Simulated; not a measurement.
Input of a run:

File input:

```
crystal:
  lattice:
    - [1.4575878671, 0.8415387474, 4.7306410783]
    - [-1.4575878671, 0.8415387474, 4.7306410783]
    - [0.0, -1.6830774949, 4.7306410783]
  atoms:
    - { symbol: Au, position: [0.5, 0.5, 0.5] }
    - { symbol: Ag, position: [0.0, 0.0, 0.0] }
hamiltonian:
  xc: hse06
  pseudopotentials: { kind: paw }
kpoints:
  mp_grid: { grid: [6, 6, 6] }
scf:
  occupations: { method: fermi_dirac, width: 0.05 }
output:
  forces: true
  stress: true
  eigenvalues: true
relax:
  f_tol: 0.01
  max_steps: 40
  cell: { stress_tol: 0.05 }
```

What does it give for the relaxed cell?

a = 4.966 Å, b = 4.966 Å, c = 4.966 Å, α = 34.65°, β = 34.65°, γ = 34.65°.

What does it give for the relaxed volume?

17.67 Å³/atom.

Estimate the band gap on the k mesh.

none (metal or under the smearing width).

Predict the space group after relaxing (to 0.05 Å).

R-3m (No. 166).

The path:
```
step  energy change (eV)  largest force (eV/Å)  volume (Å³)
   1              0.0000                0.0000        34.82
   2             -0.0003                0.0000        36.10
   3             -0.0056                0.0000        35.48
   4             -0.0067                0.0000        35.42
   5             -0.0069                0.0000        35.33
   6             -0.0073                0.0000        35.33
```

Caveat: the k mesh is coarse (spacing up to 0.42 Å⁻¹), so the values aren't converged, least of all with exact exchange; the plane-wave basis is chosen anew once the cell has moved, so the energies of steps on either side of that aren't comparable; the PAW data sets come from PBE, with cores solved anew for the run's functional, which leaves a small shift of forces and pressure. Spin-orbit coupling is left out, which matters for the levels of Au.

The HSE06 cell relaxation behind this (2 atoms in its input) took 67 s of wall time on one NVIDIA H100 GPU, with 2 threads of AMD EPYC 7R13 (Zen 3). The host was shared with other jobs. The program was a development build.
